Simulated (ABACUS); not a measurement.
# Ac (Fm-3m) in ABACUS: notebook

Runs on Ac. Level: PBE. Tasks: single point.

Program: ABACUS 3.10.1. These are calculated values, not measurements. Logs are shortened: lines on timing, memory, paths and dates and some standing lists are left out, and cuts for length are marked.

## (1) The structure

It takes space group Fm-3m (No. 225, cubic). Conventional cell: a = 5.311 Å, b = 5.311 Å, c = 5.311 Å, α = 90.00°, β = 90.00°, γ = 90.00°. Around Ac (site symmetry m-3m) lie 12 Ac at 3.76 Å.

## (2) Single point, PBE

Contents of INPUT:

```
INPUT_PARAMETERS
suffix              Ac
calculation         scf
basis_type          lcao
pseudo_dir          ./
orbital_dir         ./
symmetry            1
dft_functional      pbe
ecutwfc             100
pseudo_rcut         10
nspin               1
nbands              15
ks_solver           genelpa
smearing_method     fd
smearing_sigma      0.00367493
scf_thr             1e-07
scf_nmax            100
mixing_type         broyden
mixing_beta         0.7
cal_force           1
cal_stress          1
out_mul             1
```

Contents of STRU:

```
ATOMIC_SPECIES
Ac 227.0277 Ac.upf

NUMERICAL_ORBITAL
Ac_confined-atom_8au_3s2p3d1f.orb

LATTICE_CONSTANT
1.8897261246

LATTICE_VECTORS
0.0000000000 2.6555000000 2.6555000000
2.6555000000 0.0000000000 2.6555000000
2.6555000000 2.6555000000 0.0000000000

ATOMIC_POSITIONS
Direct

Ac
0.0
1
0.0000000000 0.0000000000 0.0000000000 1 1 1
```

Contents of KPT:

```
K_POINTS
0
Gamma
9 9 9 0 0 0
```

Potentials or basis: PseudoDojo NC SR 0.4.1 PBE standard, unnamed-code NC actinides, DZP LCAO (the cutoffs set its grid).

Run with:

```console
$ OMP_NUM_THREADS=1 mpirun -np 4 abacus > log
```

running log:

```text
[... set-up lines left out ...]
 LCAO ALGORITHM --------------- ION=   1  ELEC=   1--------------------------------

 Density error is 0.0103670241671
----------------------------------------------------------
     Energy           Rydberg                 eV
----------------------------------------------------------
 E_KohnSham     -310.6566237683      -4226.7002046908
 E_Harris       -311.4575111815      -4237.5968369678
 E_Fermi        1.1884847913         16.1701651482
----------------------------------------------------------

 LCAO ALGORITHM --------------- ION=   1  ELEC=   2--------------------------------

 Density error is 0.00280407395831
----------------------------------------------------------
     Energy           Rydberg                 eV
----------------------------------------------------------
 E_KohnSham     -310.6569418860      -4226.7045329049
 E_Harris       -310.7999236473      -4228.6498995680
 E_Fermi        1.1854932466         16.1294630949
----------------------------------------------------------
[... 36 lines left out ...]
 Density error is 2.1369524078e-07
----------------------------------------------------------
     Energy           Rydberg                 eV
----------------------------------------------------------
 E_KohnSham     -310.6569634147      -4226.7048258174
 E_Harris       -310.6569693387      -4226.7049064173
 E_Fermi        1.1848226865         16.1203396554
----------------------------------------------------------

 LCAO ALGORITHM --------------- ION=   1  ELEC=   7--------------------------------

 Density error is 7.64240354383e-09
----------------------------------------------------------
     Energy           Rydberg                 eV
----------------------------------------------------------
 E_KohnSham     -310.6569634146      -4226.7048258155
 E_KS(sigma->0) -310.6564820351      -4226.6982763122
 E_Harris       -310.6569634742      -4226.7048266277
 E_band         -41.8262481600       -569.0753009377
 E_one_elec     -144.2682542141      -1962.8702978247
 E_Hartree      68.6770063593        934.3986080690
 E_xc           -33.6043507238       -457.2106474339
 E_Ewald        -201.4604020771      -2741.0093896193
 E_entropy(-TS) -0.0009627589        -0.0130990067
 E_descf        0.0000000000         0.0000000000
 E_exx          0.0000000000         0.0000000000
 E_Fermi        1.1848226401         16.1203390241
----------------------------------------------------------

 charge density convergence is achieved
 final etot is -4226.7048258 eV
 EFERMI = 16.120339024 eV

 STATE ENERGY(eV) AND OCCUPATIONS    NSPIN == 1
 1/35 kpoint (Cartesian) = 0.0000 0.0000 0.0000 (1074 pws)
       1       -58.2129     0.00274348
       2       -58.2129     0.00274348
       3       -58.2084     0.00274348
       4       -58.2084     0.00274348
       5       -58.2084     0.00274348
       6       -19.1992     0.00274348
       7        2.02990     0.00274348
       8        2.02990     0.00274348
       9        2.02990     0.00274348
      10        11.8181     0.00274348
      11        17.7945    7.88462e-18
      12        17.7945    7.88462e-18
      13        17.7945    7.88462e-18
      14        18.9996    2.68965e-28
      15        20.3823    2.62664e-40

 2/35 kpoint (Cartesian) = 0.020921 0.020921 0.020921 (1067 pws)
       1       -58.2129      0.0219479
       2       -58.2129      0.0219479
       3       -58.2084      0.0219479
       4       -58.2083      0.0219479
       5       -58.2083      0.0219479
       6       -19.1764      0.0219479
       7        1.71085      0.0219479
       8        1.99502      0.0219479
       9        1.99502      0.0219479
      10        12.3152      0.0219479
      11        17.0922    7.93420e-11
      12        17.9244    4.69464e-18
[... 55 lines left out ...]
 6/35 kpoint (Cartesian) = 0.0000 0.0000 0.041842 (1080 pws)
       1       -58.2129      0.0164609
       2       -58.2128      0.0164609
       3       -58.2084      0.0164609
       4       -58.2083      0.0164609
       5       -58.2083      0.0164609
       6       -19.1689      0.0164609
       7        1.71657      0.0164609
       8        1.92802      0.0164609
       9        1.92802      0.0164609
      10        12.4900      0.0164609
      11        16.7607    4.51379e-08
      12        18.0918    1.23818e-19
      13        18.0918    1.23818e-19
      14        18.9108    9.53239e-27
      15        19.9274    1.40739e-35

[... levels at 29 further k points ...]

 correction force for each atom along direction 1 is 4.77836e-15
 correction force for each atom along direction 2 is -1.83460e-14
 correction force for each atom along direction 3 is -7.69675e-14
------------------------------------------------------------------------------------------
 TOTAL-FORCE (eV/Angstrom)
------------------------------------------------------------------------------------------
                       Ac1         0.0000000000         0.0000000000         0.0000000000
------------------------------------------------------------------------------------------

----------------------------------------------------------------
 TOTAL-STRESS (KBAR)
----------------------------------------------------------------
        70.8030558552         0.0000000000         0.0000000000
         0.0000000000        70.8030558552         0.0000000000
         0.0000000000         0.0000000000        70.8030558552
----------------------------------------------------------------
 TOTAL-PRESSURE: 70.803056 KBAR

 --------------------------------------------
 !FINAL_ETOT_IS -4226.7048258155164149 eV
 --------------------------------------------
```

mulliken.txt:

```text
 0
CALCULATE THE MULLIkEN ANALYSIS FOR EACH ATOM
 Total charge:	21
Decomposed Mulliken populations
0                             Zeta of Ac              Spin 1
s                                      0              2.0028
[... 32 lines left out ...]
SUM OVER M+Zeta                                      12.1095

fz^3                                   0              0.0259
fxz^2                                  0              0.0050
fyz^2                                  0              0.0165
fzx^2-zy^2                             0              0.0048
fxyz                                   0              0.0256
fx^3-3*xy^2                            0              0.0083
f3yx^2-y^3                             0              0.0187
SUM OVER M                                            0.1047
SUM OVER M+Zeta                                       0.1047

SUM OVER M+Zeta+L                                    21.0000

Total Charge on atom:                 Ac             21.0000
```

Wall time 2.7 s (4 MPI ranks of Intel Xeon 6975P-C (Granite Rapids), shared host); peak memory 0.4 GiB.

Results:

```
Free energy            : -4226.7048 eV
Pressure               : 7.1 GPa
Band gap on the k mesh : none (metal or under the smearing width)
```

Levels at points of the mesh, in eV from the Fermi level:
```csv
k point,band 6,band 7,band 8,band 9,band 10,band 11,band 12,band 13,band 14,band 15
"(0.00, 0.00, 0.00)",-35.32,-14.09,-14.09,-14.09,-4.30,1.67,1.67,1.67,2.88,4.26
```

Caveat: the atomic orbitals were generated for these runs and aren't a published set; spin-orbit coupling is left out, which moves the levels of the heavy elements; the basis of atomic orbitals isn't converged, which shifts pressures, moduli and gaps.

## (3) Single point, PBE (cell strained at random at fixed volume)

INPUT, as its differences from that of step 2:

```diff
@@ -22 +22,4 @@
 out_mul             1
+out_chg             1
+out_pot             2
+out_elf             1
```

Contents of STRU:

```
ATOMIC_SPECIES
Ac 227.0277 Ac.upf

NUMERICAL_ORBITAL
Ac_confined-atom_8au_3s2p3d1f.orb

LATTICE_CONSTANT
1.8897261246

LATTICE_VECTORS
-0.0460640000 2.6644490000 2.7822200000
2.5196490000 -0.0012160000 2.7373710000
2.5368260000 2.6367770000 -0.0183930000

ATOMIC_POSITIONS
Direct

Ac
0.0
1
-0.0120400000 0.0068570000 -0.0051950000 1 1 1
```

KPT is that of step 2.

Potentials or basis: PseudoDojo NC SR 0.4.1 PBE standard, unnamed-code NC actinides, DZP LCAO (the cutoffs set its grid).

Run with:

```console
$ OMP_NUM_THREADS=1 mpirun -np 4 abacus > log
```

running log:

```text
[... set-up lines left out ...]
 LCAO ALGORITHM --------------- ION=   1  ELEC=   1--------------------------------

 Density error is 0.0107220861776
----------------------------------------------------------
     Energy           Rydberg                 eV
----------------------------------------------------------
 E_KohnSham     -310.6555038802      -4226.6849678316
 E_Harris       -311.4608477661      -4237.6422335295
 E_Fermi        1.1881725275         16.1659165812
----------------------------------------------------------
[... 56 lines left out ...]
 LCAO ALGORITHM --------------- ION=   1  ELEC=   7--------------------------------

 Density error is 1.27133149844e-08
----------------------------------------------------------
     Energy           Rydberg                 eV
----------------------------------------------------------
 E_KohnSham     -310.6558508208      -4226.6896882008
 E_KS(sigma->0) -310.6553393513      -4226.6827293011
 E_Harris       -310.6558508144      -4226.6896881133
 E_band         -41.8344894794       -569.1874298411
 E_one_elec     -144.3242909239      -1963.6327163749
 E_Hartree      68.7009167616        934.7239257813
 E_xc           -33.6043395397       -457.2104952664
 E_Ewald        -201.4271141798      -2740.5564845414
 E_entropy(-TS) -0.0010229390        -0.0139177993
 E_descf        0.0000000000         0.0000000000
 E_exx          0.0000000000         0.0000000000
 E_Fermi        1.1844945874         16.1158756392
----------------------------------------------------------

 charge density convergence is achieved
 final etot is -4226.6896882 eV
 EFERMI = 16.115875639 eV
The vacuum level is 15.807393392 eV

 STATE ENERGY(eV) AND OCCUPATIONS    NSPIN == 1
 1/365 kpoint (Cartesian) = 0.0000 0.0000 0.0000 (1073 pws)
       1       -58.2216     0.00274348
       2       -58.2189     0.00274348
       3       -58.2172     0.00274348
       4       -58.2146     0.00274348
       5       -58.2129     0.00274348
       6       -19.2078     0.00274348
       7        1.97093     0.00274348
       8        2.03644     0.00274348
       9        2.06846     0.00274348
      10        11.8206     0.00274348
      11        17.3584    4.42818e-14
      12        17.8587    1.99662e-18
      13        18.2664    5.74047e-22
      14        19.0172    1.72811e-28
      15        20.0737    1.15022e-37
[... 69 lines left out ...]
 6/365 kpoint (Cartesian) = 0.021910 -0.020937 0.020414 (1075 pws)
       1       -58.2216     0.00548697
       2       -58.2189     0.00548697
       3       -58.2171     0.00548697
       4       -58.2146     0.00548697
       5       -58.2129     0.00548697
       6       -19.1840     0.00548697
       7        1.71778     0.00548697
       8        1.92590     0.00548697
       9        2.03310     0.00548697
      10        12.3267     0.00548697
      11        17.1266    9.13171e-12
      12        17.5566    1.67996e-15
      13        18.2730    1.00603e-21
      14        19.2987    1.23946e-30
      15        19.7605    1.20808e-34

[... levels at 359 further k points ...]

 correction force for each atom along direction 1 is 3.01894e-07
 correction force for each atom along direction 2 is -2.30660e-07
 correction force for each atom along direction 3 is -3.92335e-07
------------------------------------------------------------------------------------------
 TOTAL-FORCE (eV/Angstrom)
------------------------------------------------------------------------------------------
                       Ac1         0.0000000000         0.0000000000         0.0000000000
------------------------------------------------------------------------------------------

----------------------------------------------------------------
 TOTAL-STRESS (KBAR)
----------------------------------------------------------------
        82.3053234686         4.6253351635         8.2499905482
         4.6253351635        73.5861970881        -3.3090107748
         8.2499905482        -3.3090107748        57.4929379211
----------------------------------------------------------------
 TOTAL-PRESSURE: 71.128153 KBAR

 --------------------------------------------
 !FINAL_ETOT_IS -4226.6896882007786189 eV
 --------------------------------------------
```

stdout:

```text
[... set-up lines left out ...]
 Self-consistent calculations for electrons
 ---------------------------------------------------------
 SPIN    KPOINTS         PROCESSORS  THREADS     NBASE
 1       365             4           4           31
 ---------------------------------------------------------
[... 20 lines left out ...]
 TOTAL-STRESS (KBAR)
----------------------------------------------------------------
        82.3053234686         4.6253351635         8.2499905482
         4.6253351635        73.5861970881        -3.3090107748
         8.2499905482        -3.3090107748        57.4929379211
----------------------------------------------------------------
 TOTAL-PRESSURE: 71.128153 KBAR
```

mulliken.txt:

```text
 0
CALCULATE THE MULLIkEN ANALYSIS FOR EACH ATOM
 Total charge:	21
Decomposed Mulliken populations
0                             Zeta of Ac              Spin 1
s                                      0              2.0030
[... 32 lines left out ...]
SUM OVER M+Zeta                                      12.1155

fz^3                                   0              0.0172
fxz^2                                  0              0.0116
fyz^2                                  0              0.0115
fzx^2-zy^2                             0              0.0080
fxyz                                   0              0.0251
fx^3-3*xy^2                            0              0.0154
f3yx^2-y^3                             0              0.0152
SUM OVER M                                            0.1040
SUM OVER M+Zeta                                       0.1040

SUM OVER M+Zeta+L                                    21.0000

Total Charge on atom:                 Ac             21.0000
```

Wall time 5.2 s (4 MPI ranks of Intel Xeon 6975P-C (Granite Rapids), shared host); peak memory 0.48 GiB.

Results:

* Free energy: -4226.6897 eV
* Pressure: 7.1 GPa
* Band gap on the k mesh: none (metal or under the smearing width)

Caveat: the atomic orbitals were generated for these runs and aren't a published set; spin-orbit coupling is left out, which moves the levels of the heavy elements; the basis of atomic orbitals isn't converged, which shifts pressures, moduli and gaps.

## (4) Single point, PBE

INPUT, as its differences from that of step 3:

```diff
@@ -22,4 +22 @@
 out_mul             1
-out_chg             1
-out_pot             2
-out_elf             1
```

Contents of STRU:

```
ATOMIC_SPECIES
Ac 227.0277 Ac.upf

NUMERICAL_ORBITAL
Ac_confined-atom_8au_2s1p2d.orb

LATTICE_CONSTANT
1.8897261246

LATTICE_VECTORS
0.0000000000 2.6555000000 2.6555000000
2.6555000000 0.0000000000 2.6555000000
2.6555000000 2.6555000000 0.0000000000

ATOMIC_POSITIONS
Direct

Ac
0.0
1
0.0000000000 0.0000000000 0.0000000000 1 1 1
```

KPT is that of step 3.

Potentials or basis: PseudoDojo NC SR 0.4.1 PBE standard, unnamed-code NC actinides, SZ LCAO (the cutoffs set its grid).

Run with:

```console
$ OMP_NUM_THREADS=1 mpirun -np 4 abacus > log
```

Wall time 1.2 s (4 MPI ranks of Intel Xeon 6975P-C (Granite Rapids), shared host); peak memory 0.4 GiB.

These settings aren't checked as converged: the numbers below hold their error.

What came out:

- Free energy: -4226.2724 eV
- Pressure: 9.3 GPa
- Band gap on the k mesh: none (metal or under the smearing width)

Caveat: the atomic orbitals were generated for these runs and aren't a published set; spin-orbit coupling is left out, which moves the levels of the heavy elements; the basis of atomic orbitals isn't converged, which shifts pressures, moduli and gaps.
